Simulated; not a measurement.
# PbSe (Clausthalite) (Fm-3m): further runs, part 2 of 2

## (3) Elastic constants, PBEsol

input.yaml

```yaml
crystal:
  lattice:
    - [0.0, 3.06065, 3.06065]
    - [3.06065, 0.0, 3.06065]
    - [3.06065, 3.06065, 0.0]
  atoms:
    - { symbol: Pb, position: [0.0, 0.0, 0.0] }
    - { symbol: Se, position: [0.5, 0.5, 0.5] }
hamiltonian:
  xc: pbesol
  pseudopotentials: { kind: paw }
kpoints:
  mp_grid: { grid: [6, 6, 6] }
scf:
  occupations: { method: fermi_dirac, width: 0.05 }
output:
  forces: true
  stress: true
elastic:
  mode: relaxed_ion
  stencil: two_point
```

Potentials or basis: built-in PAW.

On the command line:

```bash
$ dft run input.yaml --threads 2 --pin off --max-ram 5632MiB --backend cpu --events-out ev --progress --plain --runs-dir out
```

The log of the run:

```text
Warning: RAYON_NUM_THREADS=2 ignored (pool sized by the plan → 2); use --threads N
Engine: dft, aarch64-unknown-linux-gnu
Pseudopotentials: kind: paw
Pseudopotential: Pb, paw, valence charge 14, recommended cutoff 420 eV (normal), Pb.paw
Pseudopotential: Se, paw, valence charge 16, recommended cutoff 420 eV (normal), Se.paw
Functional definition: PBEsol
  exchange = pbesol_x
  correlation = pbesol_c
Crystal: 2 atoms, lattice volume = 57.342 Å³
Basis set: ecut = 420 eV, 1139 PW (Γ), exchange–correlation on 60×60×60 points (8 copies of the dense FFT grid, shifted against one another)
Bands: 19, of which v1, the nominal top of the filled ones, is band 15 counted from 1 (14 counted from 0)
Symmetry: 48 space group operations
Space group: Fm-3m (ITA 225), of the structure as read, at distance tolerance 3.9e-5 Å
k-points: 16 of 216
Non-local potential: Pb, projectors of the file, l = 0: 2, l = 1: 2, l = 2: 2, l = 3: 2
Non-local potential: Se, projectors of the file, l = 0: 2, l = 1: 2, l = 2: 3, l = 3: 1
PAW form: soft (Blöchl's): semilocal exchange-correlation on the pseudo side does not see the compensation charge
PAW frozen core: Pb, regenerated for the run's functional, and the local potential with it (the file was generated under x = pbe(κ = 0.804, μ = 0.2195149727645171), c = pbe(β = 0.06672455060314922))
PAW frozen core: Se, regenerated for the run's functional, and the local potential with it (the file was generated under x = pbe(κ = 0.804, μ = 0.2195149727645171), c = pbe(β = 0.06672455060314922))
PAW one-centre angular grid: Pb, 590 points (default); XC on 64 Gauss nodes
PAW one-centre angular grid: Se, 590 points (default); XC on 64 Gauss nodes
Initial density: superposition of atomic densities (neutral atoms: chi_scale 0, normalization atom), corrected by the library's trained network
Initial wavefunctions: pseudopotential atomic-orbital guess
Functional: x = pbesol(κ = 0.804, μ = 0.12345679012345678), c = pbesol(β = 0.046)
SCF iter   1: F=—  HF=-17180.222472 eV  |F-HF|=—  |Δ(HF+E_count)|=         —  Δρ=2.61e-3  dr2=7.70e-3  ethr=1.77e-3  ⟨swp⟩=6.1  Hψ=1473  notcnv=0
[... 68 lines left out ...]
  E_band       = -429.995452
  E_kinetic    = 405.900242
  E_local      = -3531.128981  (includes V_loc(G=0)·N_el)
  E_nonlocal   = -240.708091
  E_hartree    = 1640.633003
  E_xc         = -322.816538
  E_vxc        = -231.271605  (∫ρ·V_xc dr)
  E_paw        = -12121.460091  (= ΣΔE_a)
  E_vpaw       = -114.052510  (= ΣTr[D̂ρ^β])
  E_aug_tail   = -0.000508  (compensation charges beyond the density's cutoff)
  E_ewald      = -3011.707258
  E_core_change = 1.070567  (= ΣΔE_core)
  E_smearing   = -0.001339  (= −TS)
  E_closure    = 0.000000  (closes the sum)
  Σ components = -17180.218993   (vs F -17180.218993, Δ=0.00e0)
--- Forces (eV/Å), atoms counted from 1 ---
  atom   1  Pb    -0.00000000     0.00000000    -0.00000000
  atom   2  Se     0.00000000    -0.00000000    -0.00000000
  max |Σ_I F_I| component: 1.94e-30 eV/Å
--- Stress (GPa, compression-positive) ---
       -0.573353       0.000000       0.000000
        0.000000      -0.573353       0.000000
       -0.000000       0.000000      -0.573353
  P = ⅓ Tr σ = -0.5734 GPa (-5.734 kbar)
--- Band table (eV; the first three rows and the last of 16) ---
  k-point 0: bands = ["-38.4273", "-38.4273", "-38.4250", "-38.4250", "-38.4250", "-7.8923", "-7.8923", "-7.8923", "-7.8916", "-7.8916", "-4.7466", "2.5408", "6.9907", "6.9907", "6.9907", "13.5464", "13.5464", "13.5464", "15.3211"]
  k-point 1: bands = ["-38.4273", "-38.4273", "-38.4250", "-38.4250", "-38.4250", "-7.8980", "-7.8980", "-7.8914", "-7.8838", "-7.8838", "-4.5387", "1.8859", "7.0634", "7.0634", "7.4350", "11.9399", "12.4922", "12.4922", "15.0809"]
  k-point 2: bands = ["-38.4273", "-38.4273", "-38.4249", "-38.4249", "-38.4249", "-7.9105", "-7.9105", "-7.8900", "-7.8670", "-7.8670", "-4.0226", "0.6793", "7.2611", "7.2611", "8.1750", "10.1458", "11.1083", "11.1083", "15.8355"]
  k-point 15: bands = ["-38.4273", "-38.4273", "-38.4250", "-38.4249", "-38.4249", "-7.9970", "-7.8956", "-7.8858", "-7.8634", "-7.8465", "-3.2785", "0.9741", "4.2037", "5.0665", "7.2277", "11.7833", "13.1639", "14.3056", "15.3727"]
--- Elastic constants: 2 strain directions × 2 members + reference (group order 48) ---
  dense FFT box of the reference and of every strained cell: 30×30×30
  strains applied: 11, 23; error gains: componentwise 1.00 (the most a stress slope's error grows in a printed constant), spectral 1.73 (1 for all six strains in a standard setting)
  C = ∂σ_k/∂η_j (tension-positive GPa; Voigt order 11 22 33 23 13 12):
       130.919      9.574      9.574      0.000      0.000     -0.000
         9.574    130.919      9.574     -0.000      0.000      0.000
         9.574      9.574    130.919      0.000     -0.000     -0.000
         0.000      0.000      0.000     15.564      0.000      0.000
        -0.000      0.000      0.000     -0.000     15.564      0.000
         0.000     -0.000      0.000     -0.000     -0.000     15.564
  reference stress σ⁰ (GPa):      0.573      0.573      0.573     -0.000      0.000     -0.000
  C* (energy form; C + prestress term) asymmetry max|C*_kj − C*_jk| = 5.329e-15 GPa — a small one proves nothing (zero by symmetry where the batch's group is 432, −43m or m−3m); a large one is finite-difference/SCF noise where every solve meets its electron count
  moduli (Voigt/Reuss/Hill, GPa): K = 50.02/50.02/50.02   G = 33.61/22.15/27.88   E = 70.53   ν = 0.265
  mechanically stable: yes (min eigenvalue of sym C = 15.56 GPa)
  strain η (Voigt 11):  stress-route row diagonal C_11 = 130.92 GPa, energy-path curvature d²(F+E_count+ΔE)/dδ²/Ω₀ = 131.79 GPa
         δ    σ_11 (GPa)             F (eV)   n_scf  n_hpsi   n_pw
    -2.000e-3       0.3082      -17180.2193093       8   11545   1139   relax 0 steps, max|allowed force component| 9.86e-31 eV/Å
     2.000e-3       0.8319      -17180.2184895       8   10547   1139   relax 0 steps, max|allowed force component| 9.86e-31 eV/Å
  strain η (Voigt 23):  stress-route row diagonal C_44 = 15.56 GPa, energy-path curvature d²(F+E_count+ΔE)/dδ²/Ω₀ = 15.81 GPa
         δ    σ_23 (GPa)             F (eV)   n_scf  n_hpsi   n_pw
    -2.000e-3      -0.0311      -17180.2189812       7   15900   1139   relax 0 steps, max|allowed force component| 2.09e-29 eV/Å
     2.000e-3       0.0311      -17180.2189812       7   15909   1139   relax 0 steps, max|allowed force component| 3.79e-29 eV/Å
```

elastic_members.tsv:

```text
# convention: tension-positive GPa; Voigt order 11 22 33 23 13 12; engineering shear strains; stresses and constants hold the Pulay correction, whose part of sigma0, of c and of each member's stress the lines and columns named pulay_correction_..._gpa give (of c_energy it is that of c and, on the columns of strains 1 to 3, that of sigma0; of a layer's constants it is that of c in the plane, times a tenth of its plane spacing in ang); where a line pulay_correction_withheld stands none holds it
[... 10 lines left out ...]
3	2.0000000000e-3	5.7354737176e-1	5.7347079026e-1	5.7347079026e-1	3.1127442933e-2	8.3380002590e-16	5.2112501619e-16	-1.7180218981e4	-1.7180218311e4	7	15909	1139	0	3.7865323451e-29	0.0000000000e0	-1.6717997015e-2	-1.6715892359e-2	-1.6715892359e-2	-5.7228069257e-6	9.5420840366e-21	6.3613893577e-21	-1.5775748176e-6	0.0000000000e0
```

Run time: 6.2 s. Hardware: 2 threads of Arm Neoverse V1, shared host; peak memory 0.38 GiB.

What came out:

```
Free energy                     : -17180.2190 eV
Pressure                        : -0.6 GPa
Band gap on the k mesh          : 0.20 eV, direct
Elastic constants C11, C12, C44 : 131, 10, 16 GPa
Voigt bulk modulus              : 50 GPa
```

Levels at points of the mesh, in eV from the valence-band top:
```csv
k point,band 12,band 13,band 14,band 15,band 16,band 17,band 18,band 19
"(0.00, 0.00, 0.00)",-6.33,-1.88,-1.88,-1.88,4.68,4.68,4.68,6.45
"(0.00, 0.00, -0.50)",-8.82,-1.46,-1.46,0.00,0.20,1.66,1.66,8.41
"(0.00, -0.50, -0.50)",-7.39,-5.02,-3.25,-3.25,3.58,5.58,5.58,6.00
```

Elastic tensor in Voigt notation (GPa, in the Cartesian axes of the cell as first typed):
```
131  10  10   0   0   0
 10 131  10   0   0   0
 10  10 131   0   0   0
  0   0   0  16   0   0
  0   0   0   0  16   0
  0   0   0   0   0  16
```

Caveat: spin-orbit coupling is left out, which as a rule narrows the gap of such compounds by several tenths of an eV; the PAW data sets come from PBE, with cores solved anew for the run's functional, which leaves a small shift of forces and pressure.

## (4) Band structure, PBE

input.yaml

```yaml
crystal:
  lattice:
    - [0.0, 3.06065, 3.06065]
    - [3.06065, 0.0, 3.06065]
    - [3.06065, 3.06065, 0.0]
  atoms:
    - { symbol: Pb, position: [0.0, 0.0, 0.0] }
    - { symbol: Se, position: [0.5, 0.5, 0.5] }
hamiltonian:
  xc: pbe
  pseudopotentials: { kind: paw }
kpoints:
  mp_grid: { grid: [8, 8, 8] }
  band_path:
    path:
      - [[0.0, 0.0, 0.0], [0.5, 0.0, 0.5], [0.5, 0.25, 0.75], [0.375, 0.375, 0.75], [0.0, 0.0, 0.0], [0.5, 0.5, 0.5], [0.625, 0.25, 0.625], [0.5, 0.25, 0.75], [0.5, 0.5, 0.5], [0.375, 0.375, 0.75]]
      - [[0.625, 0.25, 0.625], [0.5, 0.0, 0.5]]
    npoints: 14
scf:
  occupations: { method: fermi_dirac, width: 0.05 }
  n_extra_bands: 6
output:
  forces: true
  stress: true
  eigenvalues: true
  fatbands: false
  write_density: true
  write_potential: true
  elf: true
  volumetric_format: npy
```

On the command line:

```bash
$ dft run input.yaml --threads 2 --pin off --max-ram 5632MiB --backend cpu --events-out ev --progress --plain --runs-dir out
```

Run time: 2.8 s. Hardware: 2 threads of Arm Neoverse V2, shared host; peak memory 0.35 GiB.

Results (log left out):

```
Free energy             : -17376.6032 eV
Pressure                : 2.4 GPa
Band gap on the k mesh  : 0.29 eV, direct
Band gap along the path : 0.29 eV, direct
```

Levels at the corners of the path, in eV from the valence-band top:
```csv
point,band 13,band 14,band 15,band 16,band 17,band 18
Γ,-1.89,-1.89,-1.89,4.71,4.71,4.71
X,-4.99,-3.24,-3.24,3.69,5.61,5.61
W,-4.24,-4.24,-0.80,1.89,4.94,4.94
K,-4.58,-2.73,-2.40,3.39,4.01,5.43
Γ,-1.89,-1.89,-1.89,4.71,4.71,4.71
L,-1.48,-1.48,0.00,0.29,1.69,1.69
U,-4.58,-2.73,-2.40,3.39,4.01,5.43
W,-4.24,-4.24,-0.80,1.89,4.94,4.94
L,-1.48,-1.48,0.00,0.29,1.69,1.69
K,-4.58,-2.73,-2.40,3.39,4.01,5.43
U,-4.58,-2.73,-2.40,3.39,4.01,5.43
X,-4.99,-3.24,-3.24,3.69,5.61,5.61
```

Caveat: spin-orbit coupling is left out, which as a rule narrows the gap of such compounds by several tenths of an eV.

## (5) Band structure, PBE, spin-orbit coupling, no magnetisation

input.yaml, as its differences from that of step 4:

```diff
@@ -10,5 +10,8 @@
   xc: pbe
-  pseudopotentials: { kind: paw }
+  pseudopotentials: { kind: paw_fr }
+magnetization:
+  noncollinear: true
+  spin_orbit: true
 kpoints:
-  mp_grid: { grid: [8, 8, 8] }
+  mp_grid: { grid: [6, 6, 6] }
   band_path:
```

On the command line:

```bash
$ dft run input.yaml --threads 2 --pin off --max-ram 5632MiB --backend cpu --events-out ev --progress --plain --runs-dir out
```

It took 16 s on 2 threads of Arm Neoverse V2, shared host; peak memory 0.6 GiB.

It converged, with:

```yaml
Free_energy: -17415.2793 eV
Pressure: 1.8 GPa
Band_gap_on_the_k_mesh: 0.20 eV, direct
Band_gap_along_the_path: 0.20 eV, direct
```

Levels at the corners of the path, in eV from the valence-band top:
```tsv
point	band 26	band 27	band 28	band 29	band 30	band 31	band 32	band 33	band 34	band 35
Γ	-2.22	-1.55	-1.55	-1.55	-1.55	3.25	3.25	5.61	5.61	5.61
X	-4.87	-3.36	-3.36	-2.87	-2.87	3.92	3.92	4.73	4.73	6.34
W	-4.23	-4.00	-4.00	-0.65	-0.65	1.85	1.85	5.03	5.03	5.19
K	-4.47	-2.71	-2.71	-2.15	-2.15	3.16	3.16	4.29	4.29	5.57
Γ	-2.22	-1.55	-1.55	-1.55	-1.55	3.25	3.25	5.61	5.61	5.61
L	-1.46	-1.23	-1.23	0.00	0.00	0.20	0.20	1.57	1.57	2.43
U	-4.47	-2.71	-2.71	-2.15	-2.15	3.16	3.16	4.29	4.29	5.57
W	-4.23	-4.00	-4.00	-0.65	-0.65	1.85	1.85	5.03	5.03	5.19
L	-1.46	-1.23	-1.23	0.00	0.00	0.20	0.20	1.57	1.57	2.43
K	-4.47	-2.71	-2.71	-2.15	-2.15	3.16	3.16	4.29	4.29	5.57
U	-4.47	-2.71	-2.71	-2.15	-2.15	3.16	3.16	4.29	4.29	5.57
X	-4.87	-3.36	-3.36	-2.87	-2.87	3.92	3.92	4.73	4.73	6.34
```

## (6) Band structure, LDA

input.yaml, as its differences from that of step 5:

```diff
@@ -9,9 +9,6 @@
 hamiltonian:
-  xc: pbe
-  pseudopotentials: { kind: paw_fr }
-magnetization:
-  noncollinear: true
-  spin_orbit: true
+  xc: lda
+  pseudopotentials: { kind: paw }
 kpoints:
-  mp_grid: { grid: [6, 6, 6] }
+  mp_grid: { grid: [8, 8, 8] }
   band_path:
@@ -28,6 +25,2 @@
   eigenvalues: true
-  fatbands: false
-  write_density: true
-  write_potential: true
-  elf: true
-  volumetric_format: npy
+  fatbands: true
```

Potentials or basis: built-in PAW.

On the command line:

```bash
$ dft run input.yaml --threads 2 --pin off --max-ram 5632MiB --backend cpu --events-out ev --progress --plain --runs-dir out
```

It took 3.3 s on 2 threads of Arm Neoverse V2, shared host; peak memory 0.34 GiB.

The run converged. Its results:

```yaml
Free_energy: -16986.6426 eV
Pressure: -2.1 GPa
Band_gap_on_the_k_mesh: 0.18 eV, direct
Band_gap_along_the_path: 0.18 eV, direct
```

Levels at the corners of the path, in eV from the valence-band top:
```csv
point,band 13,band 14,band 15,band 16,band 17,band 18
Γ,-1.84,-1.84,-1.84,4.62,4.62,4.62
X,-4.98,-3.21,-3.21,3.66,5.52,5.52
W,-4.22,-4.22,-0.76,1.80,4.90,4.90
K,-4.57,-2.70,-2.40,3.33,3.96,5.37
Γ,-1.84,-1.84,-1.84,4.62,4.62,4.62
L,-1.41,-1.41,0.00,0.18,1.63,1.63
U,-4.57,-2.70,-2.40,3.33,3.96,5.37
W,-4.22,-4.22,-0.76,1.80,4.90,4.90
L,-1.41,-1.41,0.00,0.18,1.63,1.63
K,-4.57,-2.70,-2.40,3.33,3.96,5.37
U,-4.57,-2.70,-2.40,3.33,3.96,5.37
X,-4.98,-3.21,-3.21,3.66,5.52,5.52
```

Caveat: spin-orbit coupling is left out, which as a rule narrows the gap of such compounds by several tenths of an eV; the PAW data sets come from PBE, with cores solved anew for the run's functional, which leaves a small shift of forces and pressure.

## (7) Summary

| task | level | spin | k mesh | q mesh | points for each segment of the path | atoms under strain | gap on the mesh (eV) | pressure (GPa) |
| --- | --- | --- | --- | --- | --- | --- | --- | --- |
| phonons | PBEsol | off | 6 × 6 × 6 | 2 × 2 × 2 | 8 | - | 0.20 | - |
| elastic constants | PBEsol | off | 6 × 6 × 6 | - | - | relaxed | 0.20 | -0.6 |
| band structure | PBE | off | 8 × 8 × 8 | - | 14 | - | 0.29 | 2.4 |
| band structure | PBE | SOC, no magnetisation | 6 × 6 × 6 | - | 14 | - | 0.20 | 1.8 |
| band structure | LDA | off | 8 × 8 × 8 | - | 14 | - | 0.18 | -2.1 |

Alike in all rows: potentials or basis built-in PAW; cell as given; cutoff (eV) 420; smearing fermi-dirac 0.05 eV.

On the cell as given the gap runs from 0.18 eV (LDA) to 0.29 eV (PBE); the meshes differ, which moves gaps too. The pressure there spans -2.1 GPa (LDA) to 2.4 GPa (PBE); a positive pressure means that this level wants a larger cell, a negative one a smaller.

Caveats: spin-orbit coupling is left out, which as a rule narrows the gap of such compounds by several tenths of an eV (some runs); the PAW data sets come from PBE, with cores solved anew for the run's functional, which leaves a small shift of forces and pressure (some runs); the gap is small at this level, which inflates the dielectric constant (some runs).

Absolute energies hang on the potentials; compare differences alone.

## (8) Against experiment

Step 2. Measured gap of PbSe: 0.15 eV (direct; 4.2 K; a printed reference work, monograph). This calculation gives 0.20 eV (+0.05 eV). 2 values of this kind are on record (0.15 to 0.28 eV); this one was drawn at random. Spin-orbit coupling on Pb, Se is left out. The value is that of PBEsol on a finite k mesh, which can miss the band edges, without temperature or zero-point motion.

Step 3. Against the measured gap of PbSe, 0.28 eV (direct; 300 K; a printed reference work, monograph), the calculated 0.20 eV is off by -0.08 eV. 2 values of this kind are on record (0.15 to 0.28 eV); this one was drawn at random. Spin-orbit coupling on Pb, Se is left out. The value is that of PBEsol on a finite k mesh, which can miss the band edges, without temperature or zero-point motion. Semilocal functionals fall short of measured gaps as a rule.

Step 4. Against the measured gap of PbSe, 0.28 eV (direct; 300 K; a printed reference work, monograph), the calculated 0.29 eV is off by +0.01 eV. 2 values of this kind are on record (0.15 to 0.28 eV); this one was drawn at random. Spin-orbit coupling on Pb, Se is left out. The value is that of PBE, without temperature or zero-point motion.

Step 5. A measured gap of PbSe is 0.28 eV (direct; 300 K; a printed reference work, monograph); the calculated 0.20 eV misses it by -0.08 eV. 2 values of this kind are on record (0.15 to 0.28 eV); this one was drawn at random. The value is that of PBE, without temperature or zero-point motion. Semilocal functionals fall short of measured gaps as a rule.

Step 6. A measured gap of PbSe is 0.28 eV (direct; 300 K; a printed reference work, monograph); the calculated 0.18 eV misses it by -0.10 eV. 2 values of this kind are on record (0.15 to 0.28 eV); this one was drawn at random. Spin-orbit coupling on Pb, Se is left out. The value is that of LDA, without temperature or zero-point motion. Semilocal functionals fall short of measured gaps as a rule.
